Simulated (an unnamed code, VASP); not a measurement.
One calculation of CaF3, two programs

```xyz
4
Lattice="-1.8994 1.8994 3.2227 1.8994 -1.8994 3.2227 1.8994 1.8994 -3.2227" Properties=species:S:1:pos:R:3 pbc="T T T"
Ca    0.0000    0.0000    0.0000
F     0.0000    0.0000    3.2227
F     1.8994    0.0000    1.6113
F     0.0000    1.8994    1.6113
```

Alike in both runs: task single point; functional PBEsol; k mesh 10 × 10 × 10; occupations fermi-dirac, width 0.05 eV; no spin polarisation.

```csv
,VASP,unnamed code
version,VASP 6.6.1,unnamed code
potentials or method,"VASP PAW PBE potentials, release 64 (Ca_sv, F), cutoff 520 eV","all-electron LAPW, scalar-relativistic"
```

VASP gave:

| Quantity | Value |
| --- | --- |
| gap on the k mesh at the Fermi level (eV) | none |
| pressure (GPa) | -3.7 |
| largest component of the traceless stress (GPa) | 0.76 |

What did the unnamed code give for the same quantities?

gap on the k mesh at the Fermi level (eV): none; pressure (GPa): -3.6; largest component of the traceless stress (GPa): 0.79.

A gap of «none» marks a metal or a gap that the smearing closes. The unnamed code ran all-electron here, so the differences hold the error of VASP's frozen core and of both bases.

Caveats: an odd number of electrons without spin polarisation forces a metal; a magnetic or distorted state may lie lower; the PAW data sets were made with another functional, which shifts forces and pressure a little (VASP).

Time and hardware:

- unnamed code: 23 s of wall time on 2 threads of an Arm Neoverse V1, started by `dft run input.yaml --threads 2 --pin off --max-ram 8192MiB --backend cpu --events-out ev --progress --plain --runs-dir out`.

Each time is that of a single run on a shared host, so it is rough. A time includes anything else that the run computed. The unnamed code was a development build. These times show the scale of the cost.
